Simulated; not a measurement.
# LaMg (P1): convergence with k mesh

Aim: find how far k mesh must go before the results for LaMg settle, at PBE. This setting moves, with any that are tied to it; all else stays.

Everything below comes from runs of the program. Logs are shortened: lines on timing, memory, paths and dates and some standing lists are left out, and cuts for length are marked.

### Step 1. The cell of the first run

The typed cell holds 2 atoms: a = 3.965 Å, b = 3.965 Å, c = 3.965 Å, α = 90.00°, β = 90.00°, γ = 90.00°.

The cell isn't the ideal one: atoms moved at random, drawn with an rms of 0.05 Å.

### Step 2. With k mesh 2 × 2 × 2

input.yaml

```yaml
crystal:
  lattice:
    - [3.965, 0.0, 0.0]
    - [0.0, 3.965, 0.0]
    - [0.0, 0.0, 3.965]
  atoms:
    - { symbol: La, position: [0.509841, 0.48772, 0.512811] }
    - { symbol: Mg, position: [0.002114, 0.000951, 0.014794] }
hamiltonian:
  xc: pbe
  pseudopotentials: { kind: paw }
kpoints:
  mp_grid: { grid: [2, 2, 2] }
scf:
  occupations: { method: fermi_dirac, width: 0.05 }
output:
  forces: true
  stress: true
  eigenvalues: true
```

Potentials or basis: built-in PAW.

Run with:

```console
$ dft run input.yaml --threads 2 --pin off --max-ram 5632MiB --backend cpu --events-out ev --progress --plain --runs-dir out
```

The program printed:

```text
Warning: RAYON_NUM_THREADS=2 ignored (pool sized by the plan → 2); use --threads N
Engine: dft, aarch64-unknown-linux-gnu
Pseudopotentials: kind: paw
Pseudopotential: La, paw, valence charge 11, recommended cutoff 420 eV (normal), La.paw
Pseudopotential: Mg, paw, valence charge 10, recommended cutoff 420 eV (normal), Mg.paw
Functional definition: PBE
  parameter kappa = 0.804
  parameter beta = 0.06672455060314922
  exchange = pbe_x(kappa = kappa, mu = beta*pi^2/3)
  correlation = pbe_c(beta = beta)
Crystal: 2 atoms, lattice volume = 62.335 Å³
Basis set: ecut = 420 eV, 1213 PW (Γ), exchange–correlation on 54×54×54 points (8 copies of the dense FFT grid, shifted against one another)
Bands: 15, of which v1, the nominal top of the filled ones, is band 11 counted from 1 (10 counted from 0)
Symmetry: 1 space group operations
Space group: P1 (ITA 1), of the structure as read, at distance tolerance 4.0e-5 Å
k-points: 8
Non-local potential: La, projectors of the file, l = 0: 3, l = 1: 2, l = 2: 2, l = 3: 3
Non-local potential: Mg, projectors of the file, l = 0: 3, l = 1: 2, l = 2: 1
PAW form: soft (Blöchl's): semilocal exchange-correlation on the pseudo side does not see the compensation charge
PAW one-centre angular grid: La, 590 points (default); XC on 64 Gauss nodes
PAW one-centre angular grid: Mg, 110 points (default); XC on 64 Gauss nodes
Initial density: superposition of atomic densities (neutral atoms: chi_scale 0, normalization atom), corrected by the library's trained network
Initial wavefunctions: pseudopotential atomic-orbital guess
Functional: x = pbe(κ = 0.804, μ = 0.2195149727645171), c = pbe(β = 0.06672455060314922)
SCF iter   1: F=—  HF=-8174.363120 eV  |F-HF|=—  |Δ(HF+E_count)|=         —  Δρ=1.63e-2  dr2=2.79e-1  ethr=1.77e-3  ⟨swp⟩=4.2  Hψ=533  notcnv=0
preconditioner: auto → Kerker (q_TF=auto, 2.276 Å⁻¹)  [metal: Δε(μ)=0.021 eV  Ē_g=2.803 eV  σ=0.050 eV  W_gap=0.10  n_scr=18 (ndim 8)  ℏωp=10.5 eV  f_vac=0.000  D(μ)=5.05/eV (n_scr^D=56)]
SCF iter   2: F=—  HF=-8174.335423 eV  |F-HF|=—  |Δ(HF+E_count)|=   2.77e-2  Δρ=9.27e-3  dr2=1.00e-1  ethr=1.33e-3  ⟨swp⟩=1.4  Hψ=190  notcnv=0
SCF iter   3: F=—  HF=-8174.321081 eV  |F-HF|=—  |Δ(HF+E_count)|=   1.43e-2  Δρ=1.42e-3  dr2=1.56e-3  ethr=4.76e-4  ⟨swp⟩=2.9  Hψ=192  notcnv=0
SCF iter   4: F=—  HF=-8174.321001 eV  |F-HF|=—  |Δ(HF+E_count)|=   8.10e-5  Δρ=4.97e-4  dr2=1.35e-4  ethr=7.42e-6  ⟨swp⟩=2.0  Hψ=208  notcnv=0
SCF iter   5: F=—  HF=-8174.321051 eV  |F-HF|=—  |Δ(HF+E_count)|=   5.08e-5  Δρ=1.03e-4  dr2=5.75e-6  ethr=6.44e-7  ⟨swp⟩=2.0  Hψ=173  notcnv=0
SCF iter   6: F=—  HF=-8174.321092 eV  |F-HF|=—  |Δ(HF+E_count)|=   4.10e-5  Δρ=1.55e-5  dr2=1.98e-7  ethr=2.74e-8  ⟨swp⟩=2.0  Hψ=137  notcnv=0
SCF iter   7: F=-8174.321092 eV  HF=-8174.321092 eV  |F-HF|=1.13e-9  |Δ(HF+E_count)|=   8.14e-9  Δρ=3.59e-6  dr2=5.26e-9  ethr=4.76e-10  ⟨swp⟩=5.8  Hψ=501  notcnv=0
SCF 1 converged in 7 iterations: F = -8174.321092 eV  dr2 = 5.26e-9
SCF converged after 7 iterations
Free energy (F): -8174.321092 eV
Harris-Foulkes:  -8174.321092 eV  (|F-HF|=1.13e-9)
Internal energy: -8174.287058 eV  (E = F + TS)
E sigma→0 (E₀):  -8174.304075 eV
Entropy (-TS):   -0.034035 eV (-17.017 meV/atom)
Fermi energy:    8.798302 eV
--- Per-component energies (eV) ---
  E_band       = -400.755668
  E_kinetic    = 266.240352
  E_local      = -2010.999935  (includes V_loc(G=0)·N_el)
  E_nonlocal   = 190.841064
  E_hartree    = 714.180602
  E_xc         = -167.308296
  E_vxc        = -183.661330  (∫ρ·V_xc dr)
  E_paw        = -5708.466557  (= ΣΔE_a)
  E_vpaw       = -91.536550  (= ΣTr[D̂ρ^β])
  E_aug_tail   = -0.000003  (compensation charges beyond the density's cutoff)
  E_ewald      = -1458.774284
  E_smearing   = -0.034035  (= −TS)
  E_closure    = -0.000000  (closes the sum)
  Σ components = -8174.321092   (vs F -8174.321092, Δ=0.00e0)
--- Forces (eV/Å), atoms counted from 1 ---
  atom   1  La    -0.04135814     0.07107931     0.01059613
  atom   2  Mg     0.04135773    -0.07107796    -0.01059424
  max |Σ_I F_I| component: 1.89e-6 eV/Å
--- Stress (GPa, compression-positive) ---
       -1.619822      -0.045944      -0.006910
       -0.045944      -1.622291       0.011805
       -0.006910       0.011805      -1.618841
  P = ⅓ Tr σ = -1.6203 GPa (-16.203 kbar)
--- Band table (eV; the first three rows and the last of 8) ---
  k-point 0: bands = ["-67.4254", "-34.1860", "-34.1859", "-34.1858", "-24.1563", "-7.6413", "-7.6410", "-7.6403", "3.6096", "8.0252", "8.0254", "10.2793", "10.2795", "10.2799", "10.3740"]
  k-point 1: bands = ["-67.4254", "-34.1870", "-34.1859", "-34.1858", "-24.1209", "-8.1501", "-7.5930", "-7.5923", "6.1966", "6.3142", "8.8373", "9.8353", "9.8385", "9.9976", "10.2823"]
  k-point 2: bands = ["-67.4254", "-34.1872", "-34.1858", "-34.1857", "-24.1209", "-8.1489", "-7.5932", "-7.5930", "6.1848", "6.3241", "8.8359", "9.8379", "9.8392", "9.9985", "10.2827"]
  k-point 7: bands = ["-67.4254", "-34.1870", "-34.1868", "-34.1867", "-24.0542", "-7.9964", "-7.9960", "-7.9952", "6.9609", "6.9644", "6.9659", "8.6670", "10.3761", "10.3763", "10.3766"]
```

Wall time 0.56 s (2 threads of Arm Neoverse V1, shared host); peak memory 0.29 GiB.

What came out:

```yaml
Free_energy: -8174.3211 eV
Pressure: -1.6 GPa
Largest_force: 0.083 eV/Å
Band_gap_on_the_k_mesh: none (metal or under the smearing width)
```

### Step 3. With k mesh 3 × 3 × 3

input.yaml: that of step 2 with these lines changed.

```diff
@@ -12,3 +12,3 @@
 kpoints:
-  mp_grid: { grid: [2, 2, 2] }
+  mp_grid: { grid: [3, 3, 3] }
 scf:
```

Potentials or basis: built-in PAW.

Run with:

```console
$ dft run input.yaml --threads 2 --pin off --max-ram 5632MiB --backend cpu --events-out ev --progress --plain --runs-dir out
```

Run time: 0.89 s. Hardware: 2 threads of Arm Neoverse V1, shared host; peak memory 0.3 GiB.

Results:

```
Free energy            : -8174.3879 eV
Pressure               : -2.1 GPa
Largest force          : 0.171 eV/Å
Band gap on the k mesh : none (metal or under the smearing width)
```

### Step 4. With k mesh 4 × 4 × 4

input.yaml: that of step 3 with these lines changed.

```diff
@@ -12,3 +12,3 @@
 kpoints:
-  mp_grid: { grid: [3, 3, 3] }
+  mp_grid: { grid: [4, 4, 4] }
 scf:
```

Run with:

```console
$ dft run input.yaml --threads 2 --pin off --max-ram 5632MiB --backend cpu --events-out ev --progress --plain --runs-dir out
```

It took 1.7 s on 2 threads of Arm Neoverse V1, shared host; peak memory 0.34 GiB.

What came out:

| Property | Result |
| --- | --- |
| Free energy | -8174.1598 eV |
| Pressure | -0.6 GPa |
| Largest force | 0.175 eV/Å |
| Band gap on the k mesh | none (metal or under the smearing width) |

### Step 5. With k mesh 5 × 5 × 5

input.yaml: that of step 4 with these lines changed.

```diff
@@ -12,3 +12,3 @@
 kpoints:
-  mp_grid: { grid: [4, 4, 4] }
+  mp_grid: { grid: [5, 5, 5] }
 scf:
```

Run with:

```console
$ dft run input.yaml --threads 2 --pin off --max-ram 5632MiB --backend cpu --events-out ev --progress --plain --runs-dir out
```

It took 3 s on 2 threads of Arm Neoverse V1, shared host; peak memory 0.37 GiB.

Results:

| Property | Result |
| --- | --- |
| Free energy | -8174.1389 eV |
| Pressure | 0.0 GPa |
| Largest force | 0.183 eV/Å |
| Band gap on the k mesh | none (metal or under the smearing width) |

### Step 6. With k mesh 6 × 6 × 6

input.yaml: that of step 5 with these lines changed.

```diff
@@ -12,3 +12,3 @@
 kpoints:
-  mp_grid: { grid: [5, 5, 5] }
+  mp_grid: { grid: [6, 6, 6] }
 scf:
```

Potentials or basis: built-in PAW.

Run with:

```console
$ dft run input.yaml --threads 2 --pin off --max-ram 5632MiB --backend cpu --events-out ev --progress --plain --runs-dir out
```

It took 5 s on 2 threads of Arm Neoverse V1, shared host; peak memory 0.41 GiB.

Results (log left out):

```
Free energy            : -8174.1218 eV
Pressure               : 0.4 GPa
Largest force          : 0.179 eV/Å
Band gap on the k mesh : none (metal or under the smearing width)
```

### Step 7. With k mesh 8 × 8 × 8

input.yaml: that of step 6 with these lines changed.

```diff
@@ -12,3 +12,3 @@
 kpoints:
-  mp_grid: { grid: [6, 6, 6] }
+  mp_grid: { grid: [8, 8, 8] }
 scf:
```

Run with:

```console
$ dft run input.yaml --threads 2 --pin off --max-ram 5632MiB --backend cpu --events-out ev --progress --plain --runs-dir out
```

Run time: 12 s. Hardware: 2 threads of Arm Neoverse V1, shared host; peak memory 0.54 GiB.

It converged, with:

| Property | Result |
| --- | --- |
| Free energy | -8174.1239 eV |
| Pressure | 0.1 GPa |
| Largest force | 0.175 eV/Å |
| Band gap on the k mesh | none (metal or under the smearing width) |

### Step 8. With k mesh 9 × 9 × 9

input.yaml: that of step 7 with these lines changed.

```diff
@@ -12,3 +12,3 @@
 kpoints:
-  mp_grid: { grid: [8, 8, 8] }
+  mp_grid: { grid: [9, 9, 9] }
 scf:
```

Run with:

```console
$ dft run input.yaml --threads 2 --pin off --max-ram 5632MiB --backend cpu --events-out ev --progress --plain --runs-dir out
```

Run time: 16 s. Hardware: 2 threads of Arm Neoverse V1, shared host; peak memory 0.63 GiB.

It converged, with:

| Item | Value |
| --- | --- |
| Free energy | -8174.1319 eV |
| Pressure | 0.1 GPa |
| Largest force | 0.175 eV/Å |
| Band gap on the k mesh | none (metal or under the smearing width) |

### Step 9. With k mesh 11 × 11 × 11

input.yaml: that of step 8 with these lines changed.

```diff
@@ -12,3 +12,3 @@
 kpoints:
-  mp_grid: { grid: [9, 9, 9] }
+  mp_grid: { grid: [11, 11, 11] }
 scf:
```

Potentials or basis: built-in PAW.

Run with:

```console
$ dft run input.yaml --threads 2 --pin off --max-ram 5632MiB --backend cpu --events-out ev --progress --plain --runs-dir out
```

It took 30 s on 2 threads of Arm Neoverse V1, shared host; peak memory 0.89 GiB.

Results (log left out):

| Item | Value |
| --- | --- |
| Free energy | -8174.1386 eV |
| Pressure | 0.1 GPa |
| Largest force | 0.177 eV/Å |
| Band gap on the k mesh | none (metal or under the smearing width) |

### Step 10. Result

```csv
k mesh,"energy less the tightest run, at zero smearing (meV/atom)",pressure (GPa),largest force (eV/Å),SCF cycles,CPU time (s),peak memory (GiB)
2 × 2 × 2,-86.45,-1.62,0.083,7,0.97,0.29
3 × 3 × 3,-125.17,-2.06,0.171,6,1.6,0.3
4 × 4 × 4,-11.27,-0.61,0.175,6,3.2,0.34
5 × 5 × 5,1.40,-0.02,0.183,6,5.8,0.37
6 × 6 × 6,10.98,0.35,0.179,6,9.8,0.41
8 × 8 × 8,9.66,0.15,0.175,6,23,0.54
9 × 9 × 9,5.00,0.10,0.175,6,32,0.63
11 × 11 × 11,0.00,0.05,0.177,6,59,0.89
```

Against the tightest run, the pressure stays within 0.1 GPa from 8 × 8 × 8 on; the largest force stays within 0.005 eV/Å from 6 × 6 × 6 on. Not settled before the last step: the energy (to 1 meV/atom). Meshes of other sizes hit other points, so gaps and Fermi surfaces needn't settle smoothly. The tightest run that finished is the yardstick and may itself not be fully converged.
